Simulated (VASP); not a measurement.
Write an ASE script for VASP 6.6.1 that does the following.

| Property | Result |
| --- | --- |
| Task | single point |
| Functional | RPBE |
| Potentials or basis | VASP PAW PBE potentials, release 64 (Cu_GW, Cl_GW) |
| Cutoff | 550 eV |
| k mesh | 8 × 8 × 8 |
| Occupations | tetrahedron |
| Spin | no spin polarisation |
| Hubbard terms | Cu d U = 5 eV |
| Further INCAR settings | ALGO = Normal; EDIFF = 1.00e-06; NBANDS = 20 |

The system is CuCl2.

```
Cu Cl
1.0
    -2.25486    2.25486    6.85990
     2.25486   -2.25486    6.85990
     2.25486    2.25486   -6.85990
Cu Cl
1 2
Cartesian
  0.0000 0.0000 0.0000
  2.2549 0.0000 0.0000
  0.0000 2.2549 0.0000
```

Measurements of this composition are mostly on another form, of space group No. 12.

These files were run (other wordings do the same):

run.py

```python
from ase.calculators.vasp import Vasp
from ase.dft.bandgap import bandgap
from ase.spacegroup import crystal

atoms = crystal(
    ['Cu', 'Cl'],
    basis=[[0.0, 0.0, 0.0], [0.5, 0.0, 0.0]],
    spacegroup=139,
    setting=1,
    cellpar=[4.509718, 4.509718, 13.719806, 90.0, 90.0, 90.0],
    primitive_cell=True,
)
calc = Vasp(
    directory='calc',
    xc='rpbe',
    pp='PBE',
    setups={'base': 'minimal', 'Cu': '_GW', 'Cl': '_GW'},
    prec='Accurate',
    encut=550,
    ediff=1e-06,
    ismear=-5,
    sigma=0.05,
    lreal=False,
    lasph=True,
    nelm=100,
    algo='Normal',
    isif=2,
    lwave=False,
    lcharg=True,
    lmaxmix=4,
    ldautype=2,
    ldauprint=1,
    lelf=True,
    lvhar=True,
    ldau_luj={'Cu': {'L': 2, 'U': 5, 'J': 0}},
    kpts=[8, 8, 8],
    gamma=True,
    nbands=20,
)
atoms.calc = calc

print('energy (eV):', atoms.get_potential_energy())
print('free energy (eV):', atoms.get_potential_energy(force_consistent=True))
print('forces (eV/A):')
print(atoms.get_forces())
print('stress (eV/A^3, Voigt):', atoms.get_stress())
print('Fermi level (eV):', calc.get_fermi_level())
gap, top, bottom = bandgap(calc)
print('band gap (eV):', gap, 'from (spin, k, band)', top, 'to', bottom)
```

Potentials or basis: VASP PAW PBE potentials, release 64 (Cu_GW, Cl_GW).

Command:

```bash
$ python run.py
```

It gave:

```json
{
 "Pressure": "-0.1 GPa",
 "Band gap on the k mesh": "none (metal or under the smearing width)"
}
```

Caveat: the PAW data sets were made with another functional, which shifts forces and pressure a little; an odd number of electrons without spin polarisation forces a metal; a magnetic or distorted state may lie lower; the run has no spin polarisation; U without spin polarisation on a metal has little footing; tetrahedron occupations give inexact forces and stress in metals.

It took 6.6 min on 1 thread of Intel(R) Xeon(R) Platinum 8259CL CPU @ 2.50GHz (Skylake/Cascade Lake) (shared host), peak memory 0.62 GiB.
